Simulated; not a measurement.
**CsCdCl$_{3}$: excitons and shallow donors from band masses and screening**

These are results of DFT r2SCAN, scalar-relativistic, plane waves, PAW, not measurements.

Plane waves to 500 eV, a k mesh through Γ of 6×6×6 on the computed 5-atom cell and Gaussian smearing (0.02 eV); no spin polarisation.

Relaxed cell: Pm-3m, a = 5.257 Å, b = 5.257 Å, c = 5.257 Å, α = 90.00°, β = 90.00°, γ = 90.00°, 5 atoms in the primitive cell. Whether it is the stable form of this composition wasn't checked.

The calculation gives a Kohn–Sham gap of 2.48 eV, an electron mass of 0.271 mₑ and a hole mass of 0.62 mₑ (harmonic means over x, y, z and over the bands degenerate at each edge), and ε∞ = 3.35 (independent particles, mean of the diagonal).

**Question.** Estimate the binding energy and radius of a Wannier–Mott exciton and of a shallow donor, and say whether the hydrogenic model can hold.

**Answer.** The reduced mass is μ = mₙmₕ/(mₙ + mₕ) = 0.189 mₑ, with mₙ and mₕ the band masses. With E_b = 13.606 eV × μ/ε² and a = 0.529 Å × ε/μ (μ in mₑ) the exciton has E_b = 229 meV and a = 9.4 Å. For a donor μ is the electron mass: 329 meV and 6.5 Å. The radius isn't large against the shortest lattice vector (5.26 Å), so the continuum picture is doubtful and the numbers are only a scale. In a polar crystal the ions screen too, so a state bound more weakly than an optical phonon feels the larger static constant, which lowers the energy and widens the orbit. The other way, the small Kohn–Sham gap and the missing local fields make ε∞ too large and the masses tend to be too light, which underbinds. The edges lie at different points of the zone, so the exciton is indirect.

Spin-orbit coupling is left out, which matters for the bands of heavy elements.

Symmetry holds off the tilts and polar distortions that many cubic perovskites undergo.

Run times: 3 of the runs behind this (inputs of 5 atoms) took 20 s to 2.8 min of wall time each, on one thread of Arm Neoverse V1. Among them: r2SCAN single point, 77 s. Launch command: `dft run input.yaml --threads 1 --pin off --max-ram 2560MiB --backend cpu --events-out ev --progress --plain --runs-dir out`. The hosts were shared, so the times are rough. The program was a development build.
